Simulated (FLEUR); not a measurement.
A run of FLEUR MaX-R8.1 (later development tree) is set up as follows.

inp.xml

```xml
<?xml version="1.0" encoding="UTF-8" standalone="no"?>
<fleurInput fleurInputVersion="0.39">
   <comment>
      NaTiO2                                                                                              
   </comment>
   <calculationSetup>
      <cutoffs Kmax="4.76" Gmax="14.7" GmaxXC="14.7" numbands="0"/>
      <scfLoop itmax="60" minDistance="0.00001" maxIterBroyd="15" imix="Anderson" alpha="0.05" precondParam="0.0" spinf="2.0" sdNocoIR="T"/>
      <coreElectrons ctail="T" frcor="F" kcrel="0" coretail_lmax="0"/>
      <xcFunctional name="vwn" relativisticCorrections="F"/>
      <magnetism jspins="1"/>
      <soc l_soc="F" theta="0.0" phi="0.0" spav="F"/>
      <expertModes spex="0" secvar="F"/>
      <geometryOptimization l_f="F" forcealpha="1.0" forcemix="BFGS" epsdisp="0.00001" epsforce="0.00001"/>
      <ldaU l_linMix="F" mixParam="0.05" spinf="1.0"/>
   </calculationSetup>
   <cell>
      <bzIntegration valenceElectrons="33.0" mode="hist" fermiSmearingEnergy="0.00183747">
         <kPointListSelection listName="default-1"/>
         <!-- k-points included here -->
         <xi:include xmlns:xi="http://www.w3.org/2001/XInclude" href="kpts.xml"> </xi:include>
      </bzIntegration>
      <!-- symmetry operations included here -->
      <xi:include xmlns:xi="http://www.w3.org/2001/XInclude" href="sym.xml"> </xi:include>
      <bulkLattice scale="1.0">
         <bravaisMatrix>
            <row-1>    2.8470452221639944     1.6437423253806391    10.2027173099788619</row-1>
            <row-2>   -2.8470452221639944     1.6437423253806391    10.2027173099788619</row-2>
            <row-3>    0.0000000000000000    -3.2874846507612783    10.2027173099788619</row-3>
         </bravaisMatrix>
      </bulkLattice>
   </cell>
   <atomSpecies>
      <species name="Titanium (Ti)" element="Ti" atomicNumber="22">
         <mtSphere radius="2.06" gridPoints="681" logIncrement="0.017"/>
         <atomicCutoffs lmax="8" lnonsphr="8"/>
         <electronConfig flipSpins="F">
            <coreConfig>(1s1/2) (2s1/2) (2p1/2) (2p3/2)</coreConfig>
            <valenceConfig>(3s1/2) (3p1/2) (3p3/2) (4s1/2) (3d3/2) (3d5/2)</valenceConfig>
            <stateOccupation state="(3d3/2)" spinUp="0.400000" spinDown="0.400000"/>
            <stateOccupation state="(3d5/2)" spinUp="0.600000" spinDown="0.600000"/>
         </electronConfig>
         <energyParameters s="4" p="4" d="3" f="4"/>
         <lo type="SCLO" l="0" n="3" eDeriv="0"/>
         <lo type="SCLO" l="1" n="3" eDeriv="0"/>
         <lo type="SCLO" l="1" n="3" eDeriv="1"/>
         <lo type="SCLO" l="2" n="3" eDeriv="2"/>
         <lo type="SCLO" l="3" n="4" eDeriv="2"/>
      </species>
      <species name="Sodium (Na)" element="Na" atomicNumber="11">
         <mtSphere radius="2.53" gridPoints="837" logIncrement="0.014"/>
         <atomicCutoffs lmax="10" lnonsphr="10"/>
         <electronConfig flipSpins="F">
            <coreConfig>(1s1/2)</coreConfig>
            <valenceConfig>(2s1/2) (2p1/2) (2p3/2) (3s1/2)</valenceConfig>
            <stateOccupation state="(3s1/2)" spinUp="0.500000" spinDown="0.500000"/>
         </electronConfig>
         <energyParameters s="3" p="2" d="3" f="4"/>
         <lo type="SCLO" l="0" n="2" eDeriv="0"/>
         <lo type="HELO" l="1" n="3" eDeriv="0"/>
         <lo type="HELO" l="1" n="3" eDeriv="1"/>
         <lo type="SCLO" l="2" n="3" eDeriv="2"/>
         <lo type="SCLO" l="3" n="4" eDeriv="2"/>
      </species>
      <species name="Oxygen (O)" element="O" atomicNumber="8">
         <mtSphere radius="1.57" gridPoints="519" logIncrement="0.02"/>
         <atomicCutoffs lmax="8" lnonsphr="8"/>
         <electronConfig flipSpins="F">
            <coreConfig>(1s1/2)</coreConfig>
            <valenceConfig>(2s1/2) (2p1/2) (2p3/2)</valenceConfig>
            <stateOccupation state="(2p1/2)" spinUp="0.666667" spinDown="0.666667"/>
            <stateOccupation state="(2p3/2)" spinUp="1.333333" spinDown="1.333333"/>
         </electronConfig>
         <energyParameters s="2" p="2" d="3" f="4"/>
         <lo type="SCLO" l="0" n="2" eDeriv="2"/>
         <lo type="SCLO" l="1" n="2" eDeriv="2"/>
         <lo type="SCLO" l="2" n="3" eDeriv="2"/>
      </species>
   </atomSpecies>
   <atomGroups>
      <atomGroup species="Titanium (Ti)">
         <relPos label="                   1">1.000/2.000 1.000/2.000 1.000/2.000</relPos>
         <force calculate="T" relaxXYZ="TTT"/>
      </atomGroup>
      <atomGroup species="Sodium (Na)">
         <relPos label="                   2">.0000000000 .0000000000 .0000000000</relPos>
         <force calculate="T" relaxXYZ="TTT"/>
      </atomGroup>
      <atomGroup species="Oxygen (O)">
         <relPos label="                   3">.2361963900 .2361963900 .2361963900</relPos>
         <relPos label="                   4">-.2361963900 -.2361963900 -.2361963900</relPos>
         <force calculate="T" relaxXYZ="TTT"/>
      </atomGroup>
   </atomGroups>
   <output dos="F" band="F" slice="F">
      <checks vchk="F" cdinf="F"/>
      <bandDOS minEnergy="-.5*Htr" maxEnergy="0.5*Htr" sigma="0.015" storeEVData="T"/>
      <vacuumDOS vacdos="F" integ="F" star="F" nstars="0" locx1="0.0" locy1="0.0" locx2="0.0" locy2="0.0" nstm="0" tworkf="0.0"/>
      <unfoldingBand unfoldBand="F" supercellX="1" supercellY="1" supercellZ="1"/>
      <plotting iplot="0" polar="F">
         <plot TwoD="T" vec1="  1.0  0.0  0.0" vec2="  0.0  1.0  0.0" vec3="  0.0  0.0  1.0" zero="  0.0  0.0  0.0" file="plot"/>
      </plotting>
      <chargeDensitySlicing numkpt="0" minEigenval="0.0" maxEigenval="0.0" nnne="0" pallst="F"/>
      <specialOutput eonly="F"/>
      <moessbauerParams electricFieldGradient="T" isomerShift="T" coreHyperfine="T" valenceHyperfine="T"/>
      <magneticCircularDichroism mcd="F" energyLo="-10.0" energyUp="0.0"/>
   </output>
  <!-- We include the file relax.xml here to enable relaxations (see documentation) -->
  <xi:include xmlns:xi="http://www.w3.org/2001/XInclude" href="relax.xml"> <xi:fallback/> </xi:include>
</fleurInput>
```

The input crystal.txt:

```
NaTiO2
&input cartesian=F /
1.5065914500  0.8698309792  5.3990454898
-1.5065914500  0.8698309792  5.3990454898
0.0000000000  -1.7396619584  5.3990454898
1.8897261246
1.0 1.0 1.0

4
22 0.5000000000  0.5000000000  0.5000000000
11 0.0000000000  0.0000000000  0.0000000000
8 0.2361963900  0.2361963900  0.2361963900
8 0.7638036100  0.7638036100  0.7638036100

&kpt div1=10 div2=10 div3=10 gamma=T /
```

The input inp.xml (bands):

```
<?xml version="1.0" encoding="UTF-8" standalone="no"?>
<fleurInput fleurInputVersion="0.39">
   <comment>
      NaTiO2                                                                                              
   </comment>
   <calculationSetup>
      <cutoffs Kmax="4.76" Gmax="14.7" GmaxXC="14.7" numbands="0"/>
      <scfLoop itmax="60" minDistance="0.00001" maxIterBroyd="15" imix="Anderson" alpha="0.05" precondParam="0.0" spinf="2.0" sdNocoIR="T"/>
      <coreElectrons ctail="T" frcor="F" kcrel="0" coretail_lmax="0"/>
      <xcFunctional name="vwn" relativisticCorrections="F"/>
      <magnetism jspins="1"/>
      <soc l_soc="F" theta="0.0" phi="0.0" spav="F"/>
      <expertModes spex="0" secvar="F"/>
      <geometryOptimization l_f="F" forcealpha="1.0" forcemix="BFGS" epsdisp="0.00001" epsforce="0.00001"/>
      <ldaU l_linMix="F" mixParam="0.05" spinf="1.0"/>
   </calculationSetup>
   <cell>
      <bzIntegration valenceElectrons="33.0" mode="hist" fermiSmearingEnergy="0.00183747">
         <kPointListSelection listName="path-1"/>
         <!-- k-points included here -->
         <xi:include xmlns:xi="http://www.w3.org/2001/XInclude" href="kpts.xml"> </xi:include>
      </bzIntegration>
      <!-- symmetry operations included here -->
      <xi:include xmlns:xi="http://www.w3.org/2001/XInclude" href="sym.xml"> </xi:include>
      <bulkLattice scale="1.0">
         <bravaisMatrix>
            <row-1>    2.8470452221639944     1.6437423253806391    10.2027173099788619</row-1>
            <row-2>   -2.8470452221639944     1.6437423253806391    10.2027173099788619</row-2>
            <row-3>    0.0000000000000000    -3.2874846507612783    10.2027173099788619</row-3>
         </bravaisMatrix>
      </bulkLattice>
   </cell>
   <atomSpecies>
      <species name="Titanium (Ti)" element="Ti" atomicNumber="22">
         <mtSphere radius="2.06" gridPoints="681" logIncrement="0.017"/>
         <atomicCutoffs lmax="8" lnonsphr="8"/>
         <electronConfig flipSpins="F">
            <coreConfig>(1s1/2) (2s1/2) (2p1/2) (2p3/2)</coreConfig>
            <valenceConfig>(3s1/2) (3p1/2) (3p3/2) (4s1/2) (3d3/2) (3d5/2)</valenceConfig>
            <stateOccupation state="(3d3/2)" spinUp="0.400000" spinDown="0.400000"/>
            <stateOccupation state="(3d5/2)" spinUp="0.600000" spinDown="0.600000"/>
         </electronConfig>
         <energyParameters s="4" p="4" d="3" f="4"/>
         <lo type="SCLO" l="0" n="3" eDeriv="0"/>
         <lo type="SCLO" l="1" n="3" eDeriv="0"/>
         <lo type="SCLO" l="1" n="3" eDeriv="1"/>
         <lo type="SCLO" l="2" n="3" eDeriv="2"/>
         <lo type="SCLO" l="3" n="4" eDeriv="2"/>
      </species>
      <species name="Sodium (Na)" element="Na" atomicNumber="11">
         <mtSphere radius="2.53" gridPoints="837" logIncrement="0.014"/>
         <atomicCutoffs lmax="10" lnonsphr="10"/>
         <electronConfig flipSpins="F">
            <coreConfig>(1s1/2)</coreConfig>
            <valenceConfig>(2s1/2) (2p1/2) (2p3/2) (3s1/2)</valenceConfig>
            <stateOccupation state="(3s1/2)" spinUp="0.500000" spinDown="0.500000"/>
         </electronConfig>
         <energyParameters s="3" p="2" d="3" f="4"/>
         <lo type="SCLO" l="0" n="2" eDeriv="0"/>
         <lo type="HELO" l="1" n="3" eDeriv="0"/>
         <lo type="HELO" l="1" n="3" eDeriv="1"/>
         <lo type="SCLO" l="2" n="3" eDeriv="2"/>
         <lo type="SCLO" l="3" n="4" eDeriv="2"/>
      </species>
      <species name="Oxygen (O)" element="O" atomicNumber="8">
         <mtSphere radius="1.57" gridPoints="519" logIncrement="0.02"/>
         <atomicCutoffs lmax="8" lnonsphr="8"/>
         <electronConfig flipSpins="F">
            <coreConfig>(1s1/2)</coreConfig>
            <valenceConfig>(2s1/2) (2p1/2) (2p3/2)</valenceConfig>
            <stateOccupation state="(2p1/2)" spinUp="0.666667" spinDown="0.666667"/>
            <stateOccupation state="(2p3/2)" spinUp="1.333333" spinDown="1.333333"/>
         </electronConfig>
         <energyParameters s="2" p="2" d="3" f="4"/>
         <lo type="SCLO" l="0" n="2" eDeriv="2"/>
         <lo type="SCLO" l="1" n="2" eDeriv="2"/>
         <lo type="SCLO" l="2" n="3" eDeriv="2"/>
      </species>
   </atomSpecies>
   <atomGroups>
      <atomGroup species="Titanium (Ti)">
         <relPos label="                   1">1.000/2.000 1.000/2.000 1.000/2.000</relPos>
         <force calculate="T" relaxXYZ="TTT"/>
      </atomGroup>
      <atomGroup species="Sodium (Na)">
         <relPos label="                   2">.0000000000 .0000000000 .0000000000</relPos>
         <force calculate="T" relaxXYZ="TTT"/>
      </atomGroup>
      <atomGroup species="Oxygen (O)">
         <relPos label="                   3">.2361963900 .2361963900 .2361963900</relPos>
         <relPos label="                   4">-.2361963900 -.2361963900 -.2361963900</relPos>
         <force calculate="T" relaxXYZ="TTT"/>
      </atomGroup>
   </atomGroups>
   <output dos="F" band="T" slice="F">
      <checks vchk="F" cdinf="F"/>
      <bandDOS minEnergy="-.5*Htr" maxEnergy="0.5*Htr" sigma="0.015" storeEVData="T"/>
      <vacuumDOS vacdos="F" integ="F" star="F" nstars="0" locx1="0.0" locy1="0.0" locx2="0.0" locy2="0.0" nstm="0" tworkf="0.0"/>
      <unfoldingBand unfoldBand="F" supercellX="1" supercellY="1" supercellZ="1"/>
      <plotting iplot="0" polar="F">
         <plot TwoD="T" vec1="  1.0  0.0  0.0" vec2="  0.0  1.0  0.0" vec3="  0.0  0.0  1.0" zero="  0.0  0.0  0.0" file="plot"/>
      </plotting>
      <chargeDensitySlicing numkpt="0" minEigenval="0.0" maxEigenval="0.0" nnne="0" pallst="F"/>
      <specialOutput eonly="F"/>
      <moessbauerParams electricFieldGradient="T" isomerShift="T" coreHyperfine="T" valenceHyperfine="T"/>
      <magneticCircularDichroism mcd="F" energyLo="-10.0" energyUp="0.0"/>
   </output>
  <!-- We include the file relax.xml here to enable relaxations (see documentation) -->
  <xi:include xmlns:xi="http://www.w3.org/2001/XInclude" href="relax.xml"> <xi:fallback/> </xi:include>
</fleurInput>
```

Potentials or basis: all-electron, FLAPW.

Launch:

```console
$ inpgen -f crystal.txt -profile fastHighL
$ # inp.xml edited to the form shown
$ fleur_MPI
$ fleur_MPI   # second run, on inp.xml (bands)
```

Predict the band gap along the path.

none (metal or under the smearing width).

Core levels (eV from the Fermi level):
```
atom                                                   levels
1 Ti  1s1/2 -4850.6, 2s1/2 -531.0, 2p1/2 -443.4, 2p3/2 -437.6
2 Na                                            1s1/2 -1023.4
 3 O                                             1s1/2 -503.3
 4 O                                             1s1/2 -503.3
```

Caveat: an odd number of electrons without spin polarisation forces a metal; a magnetic or distorted state may lie lower; semilocal functionals often make such compounds metallic where correlation or magnetic order opens a gap, which also shifts bond lengths.

Run time: the LDA band structure behind this (4 atoms in its input) took 6.8 min (wall time) on one thread of Arm Neoverse V1. The command was `inpgen -f crystal.txt -profile fastHighL; fleur_MPI; fleur_MPI (bands)`. The host was shared, so the time is rough.
